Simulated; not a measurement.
# ZrPbO3 (Pm-3m): a series of runs

Runs on ZrPbO3. Level: PBE. Tasks: single point.

Program: an electronic-structure code. These are calculated values, not measurements. Logs are shortened: lines on timing, memory, paths and dates and some standing lists are left out, and cuts for length are marked.

## 1. The crystal as given

The structure is cubic, space group Pm-3m (No. 221). The conventional cell has a = 4.209 Å, b = 4.209 Å, c = 4.209 Å, α = 90.00°, β = 90.00°, γ = 90.00°. Around Pb (site symmetry m-3m) lie 12 O at 2.98 Å. Zr (site symmetry m-3m) has 6 O at 2.10 Å as nearest neighbours. Around O (site symmetry 4/mmm) lie 2 Zr at 2.10 Å.

The cell is a database's computed one.

## 2. Single point, PBE, 14.02 Å³/atom (volume scaled by 0.94)

Input file input.yaml:

```yaml
crystal:
  lattice:
    - [4.1230122993, 0.0, 0.0]
    - [0.0, 4.1230122993, 0.0]
    - [0.0, 0.0, 4.1230122993]
  atoms:
    - { symbol: Pb, position: [0.5, 0.5, 0.5] }
    - { symbol: Zr, position: [0.0, 0.0, 0.0] }
    - { symbol: O, position: [0.0, 0.5, 0.0] }
    - { symbol: O, position: [0.0, 0.0, 0.5] }
    - { symbol: O, position: [0.5, 0.0, 0.0] }
kpoints:
  mp_grid: { grid: [6, 6, 6] }
scf:
  occupations: { method: fermi_dirac, width: 0.05 }
hamiltonian:
  xc: pbe
  pseudopotentials: { kind: all_electron, lapw: { basis_error: 0.001 } }
output:
  forces: true
  stress: true
  eigenvalues: true
```

Potentials or basis: all-electron LAPW, scalar-relativistic.

Command:

```console
$ dft run input.yaml --threads 4 --pin off --max-ram 12288MiB --backend cpu --events-out ev --progress --plain --runs-dir out
```

Output:

```text
Warning: RAYON_NUM_THREADS=4 ignored (pool sized by the plan → 4); use --threads N
LAPW: plane waves up to 9.692 Å⁻¹, error target 1.0e-3 eV per atom; small_component_spin mean_spin; O in spheres of 0.969 Å, 8 of its electrons in bands, Dirac shells []; Zr in spheres of 1.092 Å, 30 of its electrons in bands, Dirac shells []; Pb in spheres of 1.237 Å, 46 of its electrons in bands, Dirac shells [] (how accurate: hamiltonian.pseudopotentials.lapw.basis_error, Limitations)
Engine: dft, x86_64-unknown-linux-gnu
Pseudopotentials: kind: all_electron
Pseudopotential: Pb, LAPW, valence charge 46, lapw/all_electron/scalar/gaussian/Pb, Koelling and Harmon's equation, gaussian nucleus
Pseudopotential: Zr, LAPW, valence charge 30, lapw/all_electron/scalar/gaussian/Zr, Koelling and Harmon's equation, gaussian nucleus
Pseudopotential: O, LAPW, valence charge 8, lapw/all_electron/scalar/gaussian/O, Koelling and Harmon's equation, gaussian nucleus
Functional definition: PBE
  parameter kappa = 0.804
  parameter beta = 0.06672455060314922
  exchange = pbe_x(kappa = kappa, mu = beta*pi^2/3)
  correlation = pbe_c(beta = beta)
Crystal: 5 atoms, lattice volume = 70.088 Å³
Basis set: ecut = 357.8948222762713 eV, 1045 PW (Γ), exchange–correlation at level 2
Bands: 60, of which v1, the nominal top of the filled ones, is band 50 counted from 1 (49 counted from 0)
Symmetry: 48 space group operations
Space group: Pm-3m (ITA 221), of the structure as read, at distance tolerance 4.1e-5 Å
k-points: 20 of 216
Non-local potential: Pb, projectors of the file, none
Non-local potential: Zr, projectors of the file, none
Non-local potential: O, projectors of the file, none
Initial density: superposition of atomic densities (chi_scale 0.1, normalization cell, long waves kept (reshape's long-wave potential 0.01 eV rms))
Initial wavefunctions: plane waves of lowest kinetic energy (no species holds an atomic orbital)
Functional: x = pbe(κ = 0.804, μ = 0.2195149727645171), c = pbe(β = 0.06672455060314922)
iter 1 solved again at ethr=1.38e-2 eV; its pass at ethr=1.00e-1 eV (dr2=1.38e1 eV) is discarded
SCF iter   1: F=—  HF=-672150.704865 eV  |F-HF|=—  |Δ(HF+E_count)|=         —  Δρ=1.21e-1  dr2=1.38e1  ethr=1.38e-2  ⟨swp⟩=2.0  Hψ=7450  notcnv=0
preconditioner: auto → Resta (q_TF=auto, 2.895 Å⁻¹)  ε∞=3.3  [insulator: Δε(μ)=4.716 eV  Ē_g=18.988 eV  σ=0.050 eV  W_gap=1.00  n_scr=26 (ndim 8)  ℏωp=28.7 eV  f_vac=0.005  D(μ)=0.00/eV (n_scr^D=0)  ε∞_Penn≈3.3]
iter 2 solved again at ethr=8.80e-4 eV; its pass at ethr=1.38e-2 eV (dr2=8.80e-1 eV) is discarded
SCF iter   2: F=—  HF=-672144.634089 eV  |F-HF|=—  |Δ(HF+E_count)|=    6.07e0  Δρ=3.04e-2  dr2=8.80e-1  ethr=8.80e-4  ⟨swp⟩=2.0  Hψ=5959  notcnv=0
SCF iter   3: F=—  HF=-672143.775906 eV  |F-HF|=—  |Δ(HF+E_count)|=   8.58e-1  Δρ=3.03e-2  dr2=1.16e0  ethr=8.80e-4  ⟨swp⟩=3.0  Hψ=3611  notcnv=0
SCF iter   4: F=—  HF=-672143.508235 eV  |F-HF|=—  |Δ(HF+E_count)|=         —  Δρ=7.49e-3  dr2=4.34e-2  ethr=8.80e-4  ⟨swp⟩=3.0  Hψ=3498  notcnv=0
the basis was enlarged: its passes take 114.4 KiB over the memory plan, 4 of 4 planned eigensolver slots
SCF iter   5: F=—  HF=-672143.483988 eV  |F-HF|=—  |Δ(HF+E_count)|=   2.42e-2  Δρ=4.17e-3  dr2=1.19e-2  ethr=4.34e-5  ⟨swp⟩=2.0  Hψ=3624  notcnv=0
SCF iter   6: F=—  HF=-672143.476865 eV  |F-HF|=—  |Δ(HF+E_count)|=   7.12e-3  Δρ=4.34e-4  dr2=3.33e-4  ethr=1.19e-5  ⟨swp⟩=2.9  Hψ=3504  notcnv=0
SCF iter   7: F=—  HF=-672143.476759 eV  |F-HF|=—  |Δ(HF+E_count)|=   1.07e-4  Δρ=1.78e-4  dr2=3.87e-5  ethr=3.33e-7  ⟨swp⟩=2.9  Hψ=3476  notcnv=0
SCF iter   8: F=—  HF=-672143.476774 eV  |F-HF|=—  |Δ(HF+E_count)|=   1.56e-5  Δρ=5.25e-5  dr2=1.67e-6  ethr=3.87e-8  ⟨swp⟩=3.0  Hψ=3568  notcnv=0
SCF iter   9: F=—  HF=-672143.476772 eV  |F-HF|=—  |Δ(HF+E_count)|=   2.22e-6  Δρ=4.05e-5  dr2=1.82e-6  ethr=1.67e-9  ⟨swp⟩=3.0  Hψ=3689  notcnv=0
SCF iter  10: F=-672143.476772 eV  HF=-672143.476772 eV  |F-HF|=1.00e-8  |Δ(HF+E_count)|=   3.93e-7  Δρ=7.65e-6  dr2=5.36e-8  ethr=1.67e-9  ⟨swp⟩=2.0  Hψ=3440  notcnv=0
SCF 1 converged in 10 iterations: F = -672143.476772 eV  dr2 = 5.36e-8
SCF converged after 10 iterations
Free energy (F): -672143.476772 eV
Harris-Foulkes:  -672143.476772 eV  (|F-HF|=1.00e-8)
Internal energy: -672143.476772 eV  (E = F + TS)
E sigma→0 (E₀):  -672143.476772 eV
Fermi energy:    13.876873 eV
--- Per-component energies (eV) ---
  E_band       = -13127.704734
  E_kinetic    = 762271.023030
  E_xc         = -14391.927474
  E_electrostatic = -1420022.572327  (all electrons and nuclei)
  E_smearing   = -0.000000  (= −TS)
  E_closure    = 0.000000  (closes the sum)
  E_atoms      = -672105.565402  (free atoms, spherical and without spin; not in F)
  Σ components = -672143.476772   (vs F -672143.476772, Δ=0.00e0)
  Basis errors (estimates in eV, not in F): energy 4.8e-4 per atom: plane waves 4.4e-4 (2.5e-4 summed), levels above the bands 5.4e-93, relativity 1.2e-7, radial functions 3.5e-5, core shells 2.3e-7; eigenvalues (radial functions only) 3.2e-5; not estimated: angular momenta, meshes, grids; target (lapw.basis_error) 1.0e-3; muffin-tin radii O 0.969 Å, Zr 1.092 Å, Pb 1.237 Å
--- Forces (eV/Å), atoms counted from 1 ---
  atom   1  Pb    -0.00000000    -0.00000000     0.00000000
  atom   2  Zr    -0.00000000     0.00000000     0.00000000
  atom   3  O      0.00000000    -0.00000000     0.00000000
  atom   4  O      0.00000000    -0.00000000     0.00000000
  atom   5  O      0.00000000    -0.00000000     0.00000000
  max |Σ_I F_I| component: 9.33e-30 eV/Å
--- Stress (GPa, compression-positive) ---
        7.846579      -0.000000       0.000000
       -0.000000       7.846579       0.000000
        0.000000       0.000000       7.846579
  P = ⅓ Tr σ = 7.8466 GPa (78.466 kbar)
--- Band table (eV; the first three rows and the last of 20) ---
  k-point 0: bands = ["-491.1046", "-491.1046", "-491.1046", "-384.0490", "-383.4284", "-383.4284", "-383.4274", "-383.4274", "-383.4274", "-296.9307", "-296.9307", "-296.9307", "-154.1058", "-154.1058", "-154.1058", "-154.0926", "-154.0926", "-125.8112", "-114.8460", "-114.8460", "-114.8460", "-114.8454", "-114.8454", "-114.8454", "-114.8447", "-67.6576", "-67.6576", "-67.6576", "-34.1880", "-12.4077", "-12.4077", "-12.4077", "-4.2510", "-3.8430", "-3.8430", "-3.1118", "-3.1118", "-3.1118", "-2.9555", "-2.9555", "6.4553", "10.0603", "10.0603", "10.0603", "11.5531", "11.5531", "11.5531", "12.2277", "12.2277", "12.2277", "16.4045", "16.4045", "16.4045", "19.2228", "19.2228", "19.2228", "20.3961", "20.3961", "22.2435", "22.2435"]
  k-point 1: bands = ["-491.1046", "-491.1046", "-491.1046", "-384.0490", "-383.4284", "-383.4284", "-383.4274", "-383.4274", "-383.4274", "-296.9307", "-296.9307", "-296.9307", "-154.1058", "-154.1058", "-154.1058", "-154.0926", "-154.0926", "-125.8112", "-114.8460", "-114.8460", "-114.8460", "-114.8454", "-114.8454", "-114.8454", "-114.8447", "-67.6576", "-67.6576", "-67.6576", "-34.1869", "-12.4910", "-12.4058", "-12.4058", "-4.1397", "-3.8030", "-3.6719", "-3.1169", "-3.1169", "-3.1113", "-2.9982", "-2.9141", "6.2002", "10.0794", "10.0794", "10.2284", "11.3786", "11.3786", "11.4904", "11.6111", "12.1873", "12.1873", "16.4154", "16.9250", "16.9250", "17.9107", "19.0856", "19.0856", "20.4377", "21.3185", "22.5641", "23.0814"]
  k-point 2: bands = ["-491.1046", "-491.1046", "-491.1046", "-384.0490", "-383.4284", "-383.4284", "-383.4274", "-383.4274", "-383.4274", "-296.9307", "-296.9307", "-296.9307", "-154.1058", "-154.1058", "-154.1058", "-154.0926", "-154.0926", "-125.8112", "-114.8460", "-114.8460", "-114.8460", "-114.8454", "-114.8454", "-114.8454", "-114.8447", "-67.6576", "-67.6576", "-67.6576", "-34.1847", "-12.6486", "-12.4021", "-12.4021", "-4.0109", "-3.7065", "-3.3320", "-3.1271", "-3.1271", "-3.1102", "-3.1002", "-2.6998", "5.7837", "9.3505", "10.0665", "10.0665", "11.1271", "11.1271", "11.3705", "11.9547", "12.1741", "12.1741", "16.0664", "16.4375", "17.6980", "17.6980", "19.0853", "19.0853", "20.4967", "22.6457", "23.3457", "24.2704"]
  k-point 19: bands = ["-491.1046", "-491.1046", "-491.1046", "-384.0490", "-383.4284", "-383.4284", "-383.4274", "-383.4274", "-383.4274", "-296.9307", "-296.9307", "-296.9307", "-154.1058", "-154.1058", "-154.1058", "-154.0926", "-154.0926", "-125.8112", "-114.8460", "-114.8460", "-114.8460", "-114.8454", "-114.8454", "-114.8454", "-114.8447", "-67.6576", "-67.6576", "-67.6576", "-34.1750", "-12.7029", "-12.7029", "-12.7029", "-3.3635", "-3.3635", "-3.3635", "-3.0807", "-3.0807", "-2.2534", "-2.2534", "-2.2534", "6.7189", "7.9687", "7.9687", "7.9687", "8.6567", "8.6567", "9.0993", "12.5682", "12.5682", "12.5682", "18.4207", "18.4207", "18.4207", "20.0135", "20.0135", "20.0135", "23.3415", "23.3415", "23.3415", "25.4125"]
```

Wall time 12 s (4 threads of Intel Xeon Platinum 8375C at 2.90GHz (Ice Lake), shared host); peak memory 0.59 GiB.

Results:

```
Free energy            : -672143.4768 eV
Pressure               : 7.8 GPa
Band gap on the k mesh : 2.46 eV, direct
```

Caveat: spin-orbit coupling is left out, which as a rule narrows the gap of such compounds by several tenths of an eV.

## 3. Single point, PBE, 14.32 Å³/atom (volume scaled by 0.96)

input.yaml: that of step 2 with these lines changed.

```diff
@@ -2,5 +2,5 @@
   lattice:
-    - [4.1230122993, 0.0, 0.0]
-    - [0.0, 4.1230122993, 0.0]
-    - [0.0, 0.0, 4.1230122993]
+    - [4.1520485539, 0.0, 0.0]
+    - [0.0, 4.1520485539, 0.0]
+    - [0.0, 0.0, 4.1520485539]
   atoms:
```

Potentials or basis: all-electron LAPW, scalar-relativistic.

Command:

```console
$ dft run input.yaml --threads 4 --pin off --max-ram 12288MiB --backend cpu --events-out ev --progress --plain --runs-dir out
```

It took 13 s on 4 threads of Intel Xeon Platinum 8375C at 2.90GHz (Ice Lake), shared host; peak memory 0.58 GiB.

It converged, with:

```yaml
Free_energy: -672143.5317 eV
Pressure: 4.0 GPa
Band_gap_on_the_k_mesh: 2.41 eV, indirect (least direct gap 2.45 eV)
```

Caveat: spin-orbit coupling is left out, which as a rule narrows the gap of such compounds by several tenths of an eV.

## 4. Single point, PBE, 14.61 Å³/atom (volume scaled by 0.98)

input.yaml: that of step 3 with these lines changed.

```diff
@@ -2,5 +2,5 @@
   lattice:
-    - [4.1520485539, 0.0, 0.0]
-    - [0.0, 4.1520485539, 0.0]
-    - [0.0, 0.0, 4.1520485539]
+    - [4.1806842764, 0.0, 0.0]
+    - [0.0, 4.1806842764, 0.0]
+    - [0.0, 0.0, 4.1806842764]
   atoms:
```

Command:

```console
$ dft run input.yaml --threads 4 --pin off --max-ram 12288MiB --backend cpu --events-out ev --progress --plain --runs-dir out
```

Wall time 11 s (4 threads of Intel Xeon Platinum 8375C at 2.90GHz (Ice Lake), shared host); peak memory 0.59 GiB.

Results (log left out):

```
Free energy            : -672143.5531 eV
Pressure               : 0.6 GPa
Band gap on the k mesh : 2.34 eV, indirect (least direct gap 2.44 eV)
```

Caveat: spin-orbit coupling is left out, which as a rule narrows the gap of such compounds by several tenths of an eV.

## 5. Single point, PBE, 14.91 Å³/atom

input.yaml: that of step 4 with these lines changed.

```diff
@@ -2,5 +2,5 @@
   lattice:
-    - [4.1806842764, 0.0, 0.0]
-    - [0.0, 4.1806842764, 0.0]
-    - [0.0, 0.0, 4.1806842764]
+    - [4.208933, 0.0, 0.0]
+    - [0.0, 4.208933, 0.0]
+    - [0.0, 0.0, 4.208933]
   atoms:
```

Command:

```console
$ dft run input.yaml --threads 4 --pin off --max-ram 12288MiB --backend cpu --events-out ev --progress --plain --runs-dir out
```

It took 11 s on 4 threads of Intel Xeon Platinum 8375C at 2.90GHz (Ice Lake), shared host; peak memory 0.56 GiB.

Results (log left out):

```
Free energy            : -672143.5443 eV
Pressure               : -2.4 GPa
Band gap on the k mesh : 2.28 eV, indirect (least direct gap 2.42 eV)
```

Caveat: spin-orbit coupling is left out, which as a rule narrows the gap of such compounds by several tenths of an eV.

## 6. Single point, PBE, 15.21 Å³/atom (volume scaled by 1.02)

input.yaml: that of step 5 with these lines changed.

```diff
@@ -2,5 +2,5 @@
   lattice:
-    - [4.208933, 0.0, 0.0]
-    - [0.0, 4.208933, 0.0]
-    - [0.0, 0.0, 4.208933]
+    - [4.2368075408, 0.0, 0.0]
+    - [0.0, 4.2368075408, 0.0]
+    - [0.0, 0.0, 4.2368075408]
   atoms:
```

Potentials or basis: all-electron LAPW, scalar-relativistic.

Command:

```console
$ dft run input.yaml --threads 4 --pin off --max-ram 12288MiB --backend cpu --events-out ev --progress --plain --runs-dir out
```

It took 11 s on 4 threads of Intel Xeon Platinum 8375C at 2.90GHz (Ice Lake), shared host; peak memory 0.6 GiB.

The run converged. Its results:

```yaml
Free_energy: -672143.5085 eV
Pressure: -5.2 GPa
Band_gap_on_the_k_mesh: 2.23 eV, indirect (least direct gap 2.41 eV)
```

Caveat: spin-orbit coupling is left out, which as a rule narrows the gap of such compounds by several tenths of an eV.

## 7. Single point, PBE, 15.51 Å³/atom (volume scaled by 1.04)

input.yaml: that of step 6 with these lines changed.

```diff
@@ -2,5 +2,5 @@
   lattice:
-    - [4.2368075408, 0.0, 0.0]
-    - [0.0, 4.2368075408, 0.0]
-    - [0.0, 0.0, 4.2368075408]
+    - [4.264320049, 0.0, 0.0]
+    - [0.0, 4.264320049, 0.0]
+    - [0.0, 0.0, 4.264320049]
   atoms:
```

Command:

```console
$ dft run input.yaml --threads 4 --pin off --max-ram 12288MiB --backend cpu --events-out ev --progress --plain --runs-dir out
```

It took 11 s on 4 threads of Intel Xeon Platinum 8375C at 2.90GHz (Ice Lake), shared host; peak memory 0.59 GiB.

The run converged. Its results:

```yaml
Free_energy: -672143.4485 eV
Pressure: -7.7 GPa
Band_gap_on_the_k_mesh: 2.17 eV, indirect (least direct gap 2.39 eV)
```

Caveat: spin-orbit coupling is left out, which as a rule narrows the gap of such compounds by several tenths of an eV.

## 8. Single point, PBE, 15.81 Å³/atom (volume scaled by 1.06)

input.yaml: that of step 7 with these lines changed.

```diff
@@ -2,5 +2,5 @@
   lattice:
-    - [4.264320049, 0.0, 0.0]
-    - [0.0, 4.264320049, 0.0]
-    - [0.0, 0.0, 4.264320049]
+    - [4.2914820555, 0.0, 0.0]
+    - [0.0, 4.2914820555, 0.0]
+    - [0.0, 0.0, 4.2914820555]
   atoms:
```

Command:

```console
$ dft run input.yaml --threads 4 --pin off --max-ram 12288MiB --backend cpu --events-out ev --progress --plain --runs-dir out
```

Run time: 11 s. Hardware: 4 threads of Intel Xeon Platinum 8375C at 2.90GHz (Ice Lake), shared host; peak memory 0.6 GiB.

It converged, with:

* Free energy: -672143.3669 eV
* Pressure: -9.9 GPa
* Band gap on the k mesh: 2.12 eV, indirect (least direct gap 2.38 eV)

Caveat: spin-orbit coupling is left out, which as a rule narrows the gap of such compounds by several tenths of an eV.

## 9. The reference run

An earlier run on the cell as given: functional PBE; potentials or basis all-electron LAPW, scalar-relativistic; cutoff 343 eV (chosen from the basis error); basis error allowed 0.001 eV/atom; k mesh 6 × 6 × 6; occupations fermi-dirac, width 0.05 eV; no spin polarisation.

- Pressure: -2.4 GPa
- Band gap on the k mesh: 2.28 eV, indirect (least direct gap 2.42 eV)
- Loewdin charges: Pb +0.98; Zr +1.37; O -0.73 e
